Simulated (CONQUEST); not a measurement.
## TaS2 under changes of volume

One of the cells (18.984 Å³/atom); the others are scaled copies at fixed shape and fractional positions:

```
Ta S
1.0
     3.35000    0.00000    0.00000
     0.00000    5.80237    0.00000
     0.00000    0.00000    5.86000
Ta S
2 4
Direct
  0.00000 0.00000 0.00000
  0.50000 0.50000 0.00000
  0.00000 0.33333 0.25000
  0.50000 0.83333 0.25000
  0.00000 0.66667 0.75000
  0.50000 0.16667 0.75000
```

| Property | Result |
| --- | --- |
| Program | CONQUEST 1.3 |
| Functional | PBE |
| Potentials or basis | PseudoDojo NC PBE, SZ, grid of 32 × 60 × 60 points |
| k mesh | 8 × 5 × 5 |
| Occupations | fermi-dirac, width 0.05 eV |
| Spin | no spin polarisation |

```csv
volume (Å³/atom),energy over the lowest point (meV/atom),pressure (GPa),largest force (eV/Å)
17.845,278.60,32.4,4.184
18.225,207.68,27.5,3.665
18.605,147.90,23.1,3.188
18.984,98.07,19.0,2.742
19.364,57.53,15.4,2.325
19.744,?,?,?
20.123,0.00,9.1,1.575
```

Task: What does the run at 19.744 Å³/atom give?

Result: Energy over the lowest point 25.03 meV/atom; pressure 12.1 GPa; largest force 1.934 eV/Å.

Worked out: A Birch-Murnaghan fit of order 3 (a polynomial in V^(-2/3)) to the other rows has no minimum within the range. It gives 24.98 meV/atom at 19.744 Å³/atom, against the run's 25.03, and -dE/dV = 12.1 GPa, against 12.1.

Energies are extrapolated to zero smearing.

Caveats: the atomic basis is small; this functional lacks dispersion, which binds the layers, so the pressure and a relaxed spacing across them are unreliable; the basis of atomic orbitals isn't converged, which shifts pressures, moduli and gaps; forces of over 1 eV/Å show positions far from the minimum, so gaps and moduli don't describe the material at rest.

Time and hardware: 7 timed runs behind this (PBE equation of state) took 12 to 13 s of wall time each (median 12 s), on one thread of AMD EPYC 9B45 (Zen 5). Launch command: `Conquest`. The hosts were shared, so the times are rough.
